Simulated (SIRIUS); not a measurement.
Here is a SIRIUS 7.12.0 calculation.

The input sirius.json:

```json
{
  "control": {
    "processing_unit": "cpu",
    "std_evp_solver_name": "lapack",
    "gen_evp_solver_name": "lapack",
    "verbosity": 2,
    "print_forces": true,
    "ortho_rf": true,
    "use_second_variation": true,
    "rmt_max": 3.0,
    "num_bands_to_print": 23,
    "save_wf": true
  },
  "parameters": {
    "electronic_structure_method": "full_potential_lapwlo",
    "xc_functionals": ["XC_GGA_X_PBE_SOL", "XC_GGA_C_PBE_SOL"],
    "core_relativity": "dirac",
    "valence_relativity": "iora",
    "num_fv_states": 23,
    "smearing": "fermi_dirac",
    "smearing_width": 0.0018374661,
    "pw_cutoff": 20,
    "gk_cutoff": 3.76,
    "lmax_apw": 10,
    "lmax_rho": 8,
    "lmax_pot": 8,
    "num_mag_dims": 0,
    "auto_rmt": 0,
    "ngridk": [9, 9, 9],
    "shiftk": [0, 0, 0],
    "num_dft_iter": 80,
    "energy_tol": 1e-07,
    "density_tol": 1e-05,
    "use_symmetry": true
  },
  "settings": {"tol_ne": 1e-10},
  "iterative_solver": {"type": "exact"},
  "mixer": {"type": "anderson", "beta": 0.5, "max_history": 8},
  "unit_cell": {
    "lattice_vectors": [[5.5106758377, 0.0, 0.0], [0.0, 5.5106758377, 0.0], [0.0, 0.0, 5.5106758377]],
    "atom_types": ["Ru", "Si"],
    "atom_files": {"Ru": "Ru.json", "Si": "Si.json"},
    "atoms": {"Ru": [[-0.006762, -0.012727, -0.007511]], "Si": [[0.496187, 0.512719, 0.509741]]}
  }
}
```

The input Ru.json:

```json
{
  "name": "ruthenium",
  "symbol": "Ru",
  "number": 44,
  "mass": 101.07,
  "rmin": 1e-06,
  "rmt": 2.34,
  "nrmt": 800,
  "rinf": 16.17,
  "core": "1s2s2p3s3p3d",
  "valence": [
    {"basis": [{"enu": 0.29, "dme": 0, "n": 0, "auto": 0}, {"enu": 0.29, "dme": 1, "n": 0, "auto": 0}]},
    {"l": 0, "n": 1, "basis": [{"enu": 0.39, "dme": 0, "n": 0, "auto": 0}]},
    {"l": 1, "n": 2, "basis": [{"enu": 0.39, "dme": 0, "n": 0, "auto": 0}]},
    {"l": 2, "n": 3, "basis": [{"enu": 0.39, "dme": 0, "n": 0, "auto": 0}]},
    {"l": 3, "n": 4, "basis": [{"enu": 0.39, "dme": 0, "n": 0, "auto": 0}]}
  ],
  "lo": [
    {"l": 0, "basis": [{"enu": 0.39, "dme": 0, "n": 0, "auto": 0}, {"enu": 0.39, "dme": 1, "n": 0, "auto": 0}]},
    {
      "l": 0,
      "basis": [{"enu": -2.2455, "dme": 0, "n": 4, "auto": 1}, {"enu": -2.2455, "dme": 1, "n": 4, "auto": 1}]
    },
    {
      "l": 0,
      "basis": [{"enu": -2.2455, "dme": 1, "n": 4, "auto": 1}, {"enu": 0.39, "dme": 0, "n": 0, "auto": 0}]
    },
    {"l": 0, "basis": [{"enu": 0.39, "dme": 0, "n": 0, "auto": 0}, {"enu": 3.3121, "dme": 0, "n": 0, "auto": 0}]},
    {"l": 1, "basis": [{"enu": 0.39, "dme": 0, "n": 0, "auto": 0}, {"enu": 0.39, "dme": 1, "n": 0, "auto": 0}]},
    {
      "l": 1,
      "basis": [{"enu": -1.1522, "dme": 0, "n": 4, "auto": 1}, {"enu": -1.1522, "dme": 1, "n": 4, "auto": 1}]
    },
    {
      "l": 1,
      "basis": [{"enu": -1.1522, "dme": 1, "n": 4, "auto": 1}, {"enu": 0.39, "dme": 0, "n": 0, "auto": 0}]
    },
    {"l": 1, "basis": [{"enu": 0.39, "dme": 0, "n": 0, "auto": 0}, {"enu": 3.7504, "dme": 0, "n": 0, "auto": 0}]},
    {"l": 2, "basis": [{"enu": 0.39, "dme": 0, "n": 0, "auto": 0}, {"enu": 0.39, "dme": 1, "n": 0, "auto": 0}]},
    {"l": 2, "basis": [{"enu": 0.39, "dme": 1, "n": 0, "auto": 0}, {"enu": 0.39, "dme": 2, "n": 0, "auto": 0}]},
    {"l": 2, "basis": [{"enu": 0.39, "dme": 0, "n": 0, "auto": 0}, {"enu": 3.239, "dme": 0, "n": 0, "auto": 0}]},
    {"l": 3, "basis": [{"enu": 0.39, "dme": 0, "n": 0, "auto": 0}, {"enu": 0.39, "dme": 1, "n": 0, "auto": 0}]},
    {"l": 3, "basis": [{"enu": 0.39, "dme": 0, "n": 0, "auto": 0}, {"enu": 3.5677, "dme": 0, "n": 0, "auto": 0}]}
  ],
  "free_atom": [... radial grid and density of the free atom, the start of the SCF ...]
}
```

Contents of Si.json:

```json
{
  "name": "silicon",
  "symbol": "Si",
  "number": 14,
  "mass": 28.0855,
  "rmin": 1e-06,
  "rmt": 2.11,
  "nrmt": 800,
  "rinf": 17.42,
  "core": "1s",
  "valence": [
    {"basis": [{"enu": 0.29, "dme": 0, "n": 0, "auto": 0}, {"enu": 0.29, "dme": 1, "n": 0, "auto": 0}]},
    {"l": 0, "n": 1, "basis": [{"enu": 0.3167, "dme": 0, "n": 0, "auto": 0}]},
    {"l": 1, "n": 2, "basis": [{"enu": 0.39, "dme": 0, "n": 0, "auto": 0}]},
    {"l": 2, "n": 3, "basis": [{"enu": 0.39, "dme": 0, "n": 0, "auto": 0}]},
    {"l": 3, "n": 4, "basis": [{"enu": 0.39, "dme": 0, "n": 0, "auto": 0}]}
  ],
  "lo": [
    {
      "l": 0,
      "basis": [{"enu": 0.3167, "dme": 0, "n": 0, "auto": 0}, {"enu": 0.3167, "dme": 1, "n": 0, "auto": 0}]
    },
    {
      "l": 0,
      "basis": [{"enu": -4.5507, "dme": 0, "n": 2, "auto": 1}, {"enu": -4.5507, "dme": 1, "n": 2, "auto": 1}]
    },
    {
      "l": 0,
      "basis": [{"enu": -4.5507, "dme": 1, "n": 2, "auto": 1}, {"enu": 0.3167, "dme": 0, "n": 0, "auto": 0}]
    },
    {
      "l": 0,
      "basis": [{"enu": 0.3167, "dme": 0, "n": 0, "auto": 0}, {"enu": 3.9106, "dme": 0, "n": 0, "auto": 0}]
    },
    {"l": 1, "basis": [{"enu": 0.39, "dme": 0, "n": 0, "auto": 0}, {"enu": 0.39, "dme": 1, "n": 0, "auto": 0}]},
    {
      "l": 1,
      "basis": [{"enu": -2.9698, "dme": 0, "n": 2, "auto": 1}, {"enu": -2.9698, "dme": 1, "n": 2, "auto": 1}]
    },
    {
      "l": 1,
      "basis": [{"enu": -2.9698, "dme": 1, "n": 2, "auto": 1}, {"enu": 0.39, "dme": 0, "n": 0, "auto": 0}]
    },
    {"l": 1, "basis": [{"enu": 0.39, "dme": 0, "n": 0, "auto": 0}, {"enu": 4.5229, "dme": 0, "n": 0, "auto": 0}]},
    {"l": 2, "basis": [{"enu": 0.39, "dme": 0, "n": 0, "auto": 0}, {"enu": 0.39, "dme": 1, "n": 0, "auto": 0}]},
    {"l": 2, "basis": [{"enu": 0.39, "dme": 1, "n": 0, "auto": 0}, {"enu": 0.39, "dme": 2, "n": 0, "auto": 0}]},
    {"l": 2, "basis": [{"enu": 0.39, "dme": 0, "n": 0, "auto": 0}, {"enu": 3.894, "dme": 0, "n": 0, "auto": 0}]},
    {"l": 3, "basis": [{"enu": 0.39, "dme": 0, "n": 0, "auto": 0}, {"enu": 0.39, "dme": 1, "n": 0, "auto": 0}]}
  ],
  "free_atom": [... radial grid and density of the free atom, the start of the SCF ...]
}
```

Contents of sirius_start.json:

```json
{
  "control": {
    "processing_unit": "cpu",
    "std_evp_solver_name": "lapack",
    "gen_evp_solver_name": "lapack",
    "verbosity": 1,
    "print_forces": false,
    "ortho_rf": true,
    "use_second_variation": true,
    "rmt_max": 3.0,
    "num_bands_to_print": 23,
    "save_wf": false
  },
  "parameters": {
    "electronic_structure_method": "full_potential_lapwlo",
    "xc_functionals": ["XC_LDA_X", "XC_LDA_C_PW"],
    "core_relativity": "dirac",
    "valence_relativity": "iora",
    "num_fv_states": 23,
    "smearing": "fermi_dirac",
    "smearing_width": 0.0055123983,
    "pw_cutoff": 20,
    "gk_cutoff": 3.01,
    "lmax_apw": 10,
    "lmax_rho": 8,
    "lmax_pot": 8,
    "num_mag_dims": 0,
    "auto_rmt": 0,
    "ngridk": [4, 4, 4],
    "shiftk": [0, 0, 0],
    "num_dft_iter": 30,
    "energy_tol": 0.01,
    "density_tol": 0.05,
    "use_symmetry": true
  },
  "settings": {"tol_ne": 1e-10},
  "iterative_solver": {"type": "exact"},
  "mixer": {"type": "anderson", "beta": 0.5, "max_history": 8},
  "unit_cell": {
    "lattice_vectors": [[5.5106758377, 0.0, 0.0], [0.0, 5.5106758377, 0.0], [0.0, 0.0, 5.5106758377]],
    "atom_types": ["Ru", "Si"],
    "atom_files": {"Ru": "Ru.json", "Si": "Si.json"},
    "atoms": {"Ru": [[-0.006762, -0.012727, -0.007511]], "Si": [[0.496187, 0.512719, 0.509741]]}
  }
}
```

Potentials or basis: all-electron FP-LAPW, apw+lo standard.

Launch:

```bash
$ OMP_NUM_THREADS=1 sirius.scf --input=sirius_start.json --output=start.json
$ OMP_NUM_THREADS=1 sirius.scf --input=sirius.json --output=output.json --task=1
```

(1) Estimate the largest force.

(2) Estimate the band gap on the k mesh.

Results:

(1) 0.441 eV/Å.

(2) none (metal or under the smearing width).

Run time: a run of the PBEsol single point behind this (2 atoms in its input) took 2.8 min (wall time) on one thread of Arm Neoverse V2. The host was shared with other jobs, which can slow a run.
